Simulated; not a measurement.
Runs of the program on TePt. Symmetry: P6_3/mmc, No. 194, hexagonal system. The conventional cell has a = 4.263 Å, b = 4.263 Å, c = 5.662 Å, α = 90.00°, β = 90.00°, γ = 120.00°. Pt (site symmetry -3m) is surrounded by 2 Pt at 2.83 Å and 6 Te at 2.84 Å. Te (site symmetry -6m2) is surrounded by 6 Pt at 2.84 Å. Measurements of this composition are mostly on another form, of space group No. 166.

| screening (1/Å) | gap on the mesh (eV) | pressure (GPa) |
| --- | --- | --- |
| 0.3 | none | -3.5 |
| 0.2 | none | -4.0 |
| 0.15 | none | (a) |
| 0.1 | none | -4.3 |

Alike in all rows: task single point; level HSE06 form with a typed share of exact exchange; potentials or basis built-in PAW; no spin polarisation; cell as given; k mesh 4 × 4 × 3; cutoff (eV) 420; smearing fermi-dirac 0.05 eV; the mesh is coarse, so values aren't converged.

Task: Estimate the missing entries.

Result: (a) -4.2.

Caveats: all runs use coarse meshes; the PAW data sets come from PBE, with cores solved anew for the run's functional, which leaves a small shift of forces and pressure; the thresholds are loose for stress.

A k mesh can miss the band edges, and the runs leave out spin-orbit coupling on Pt, Te.

A gap of «none» marks a metal or a gap under the smearing width.

Cost: 4 timed runs behind this (inputs of 4 atoms) took 29 to 30 s of wall time each, on 2 threads of Intel Xeon Platinum 8259CL (Skylake/Cascade Lake). Launch command: `dft run input.yaml --threads 2 --pin off --max-ram 5632MiB --backend cpu --events-out ev --progress --plain --runs-dir out`. The hosts were shared, so the times are rough. The program was a development build.
